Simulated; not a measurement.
**ZrIr: energy and pressure over a range of volumes**

One table from this session's results is given with a row withheld; the runs are named, their logs left out.

Method: DFT PBEsol, scalar-relativistic.

## The starting structure

Symmetry: Pm-3m, No. 221, cubic system. Conventional cell: a = 3.318 Å, b = 3.318 Å, c = 3.318 Å, α = 90.00°, β = 90.00°, γ = 90.00°. Around Zr (site symmetry m-3m) lie 8 Ir at 2.87 Å. Ir (site symmetry m-3m) is surrounded by 8 Zr at 2.87 Å.

As a file:

```
CELL_PARAMETERS angstrom
3.31800 0.00000 0.00000
0.00000 3.31800 0.00000
0.00000 0.00000 3.31800
ATOMIC_POSITIONS crystal
Zr 0.50000 0.50000 0.50000
Ir 0.00000 0.00000 0.00000
```

Atoms are numbered in the order of the input: Zr1, Ir2.

Set-up of the first run:

Input file input.yaml:

```yaml
crystal:
  lattice:
    - [3.2502667087, 0.0, 0.0]
    - [0.0, 3.2502667087, 0.0]
    - [0.0, 0.0, 3.2502667087]
  atoms:
    - { symbol: Zr, position: [0.5, 0.5, 0.5] }
    - { symbol: Ir, position: [0.0, 0.0, 0.0] }
kpoints:
  mp_grid: { grid: [10, 10, 10] }
  band_path:
    path:
      - [0.0, 0.0, 0.0]
      - [0.0, 0.5, 0.0]
      - [0.5, 0.5, 0.0]
      - [0.0, 0.0, 0.0]
      - [0.5, 0.5, 0.5]
      - [0.0, 0.5, 0.0]
      - [0.5, 0.5, 0.5]
      - [0.5, 0.5, 0.0]
    npoints: 5
scf:
  occupations: { method: fermi_dirac, width: 0.05 }
hamiltonian:
  xc: pbesol
  pseudopotentials: { kind: all_electron, lapw: { basis_error: 0.00025 } }
output:
  forces: true
  stress: true
  eigenvalues: true
```

The run is started by

```console
> dft run input.yaml --threads 1 --pin off --max-ram 3072MiB --backend cpu --events-out ev --progress --plain --runs-dir out
```

Among the steps run: Volume × 0.94, LAPW; Volume × 0.94, PAW; Volume × 0.94, crystal datasets; Volume × 0.98, LAPW; Volume × 0.98, PAW; Volume × 0.98, crystal datasets; Volume × 1.01, LAPW; Volume × 1.01, PAW; Volume × 1.01, crystal datasets; Volume × 1.04, LAPW; Volume × 1.04, PAW; Volume × 1.04, crystal datasets.

One of the session's tables, all rows but one given; the rest of the session is left out.

It belongs to the step «The equation of state». 

| method | volume (Å³/atom) | pressure (GPa) |
| --- | --- | --- |
| LAPW | 17.168 | 3.45 |
| LAPW | 17.899 | -5.02 |
| LAPW | 18.447 | -10.25 |
| LAPW | 18.995 | -14.66 |
| PAW | 17.168 | 3.45 |
| PAW | 17.899 | -5.02 |
| PAW | 18.447 | -10.25 |
| PAW | 18.995 | -14.66 |
| crystal datasets | 17.168 | 3.45 |
| crystal datasets | 17.899 | -5.02 |
| crystal datasets | 18.447 | ? |
| crystal datasets | 18.995 | -14.66 |

Q: Estimate the row for crystal datasets, 18.447 from the others.

As computed: pressure (GPa): -10.24. In the column «pressure (GPa)» it lies between PAW, 18.447 (-10.25) and LAPW, 17.899 (-5.02).

Limits of these values: Warnings in the runs' records: gradients without spin orbit, crystal datasets made.

Timing: 12 timed runs behind this (inputs of 2 atoms) needed 3.4 to 26 s of wall time each (median 7.9 s), on one thread of Intel Xeon Platinum 8488C (Sapphire Rapids). The hosts were shared, and the program was a development build.
